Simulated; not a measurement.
RbCl: the effect of screening

Crystal: RbCl.

```
Rb Cl
1.0
     3.93597    0.00000    0.00000
     0.00000    3.93597    0.00000
     0.00000    0.00000    3.93597
Rb Cl
1 1
Direct
  0.00000 0.00000 0.00000
  0.50000 0.50000 0.50000
```

Measurements of this composition are mostly on another form, of space group No. 225.

Alike in all runs:

```yaml
Program: an electronic-structure code
Task: single point
Functional: HSE06 form with a typed share of exact exchange
Potentials_or_basis: built-in PAW
Cutoff: "420 eV (not typed: the program's choice for these potentials)"
k_mesh: 4 × 4 × 4
Occupations: fermi-dirac, width 0.05 eV
Spin: no spin polarisation
Screening_1/Å: 0.6
Share_of_exact_exchange: 0.25
```

One run gave: gap on the mesh 5.85 eV. Which screening did it use?
A. 0.3
B. 0.6
C. 0.1
D. 0.15
E. 0.4

E.

```csv
screening,gap on the mesh (eV)
0.1,6.66
0.15,6.49
0.2,6.33
0.3,6.07
0.4,5.85
0.6,5.54
```

A k mesh can miss the band edges.

Timing: 6 timed runs behind this (inputs of 2 atoms) took 8.3 to 9.2 s of wall time each (median 8.5 s), on 2 threads of Intel Xeon Platinum 8223CL (Skylake/Cascade Lake). The hosts were shared, so the times are rough. The program was a development build.
